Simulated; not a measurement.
(001) slab cut from the bulk of K₂HgO₂, I4/mmm (No. 139); the slab's formula is K2HgO2:

```yaml
crystal:
  lattice:
    - [3.89320, 0.00000, 0.00000]
    - [0.00000, 3.89320, 0.00000]
    - [0.00000, 0.00000, 26.90341]
  atoms:
    - { symbol: Hg, position: [0.50000, 0.50000, 0.27878] }
    - { symbol: O, position: [0.50000, 0.50000, 0.35169] }
    - { symbol: K, position: [0.00000, 0.00000, 0.36613] }
    - { symbol: K, position: [0.50000, 0.50000, 0.44911] }
    - { symbol: O, position: [0.00000, 0.00000, 0.46354] }
    - { symbol: Hg, position: [0.00000, 0.00000, 0.53646] }
    - { symbol: O, position: [0.00000, 0.00000, 0.60937] }
    - { symbol: K, position: [0.50000, 0.50000, 0.62381] }
    - { symbol: K, position: [0.00000, 0.00000, 0.70679] }
    - { symbol: O, position: [0.50000, 0.50000, 0.72122] }
```

These are results of DFT PBEsol, scalar-relativistic, plane waves, PAW, not measurements. Cutoff 420 eV; k points 7×7×1 on the computed 10-atom cell (Γ-centred); Gaussian smearing, width 0.05 eV; no spin polarisation. A dipole correction removes the field between periodic images along c.

Q: What forces act on the atoms?

A:
```tsv
atom	Fx (eV/Å)	Fy (eV/Å)	Fz (eV/Å)
Hg1	0.000	0.000	-1.504
O2	0.000	0.000	1.457
K3	0.000	0.000	0.004
K4	0.000	0.000	0.166
O5	0.000	0.000	-0.239
Hg6	0.000	0.000	0.263
O7	0.000	0.000	-0.315
K8	0.000	0.000	0.007
K9	0.000	0.000	0.757
O10	0.000	0.000	-0.595
```

Spin–orbit coupling is left out, which can shift energies with elements as heavy as these.

Wall time of the runs: PBEsol single point (10 atoms), 30 s; PBEsol cell relaxation (5 atoms), 93 s. They ran on one thread (processor not recorded). The times give a sense of scale, and aren't a controlled comparison. The program was a development build.
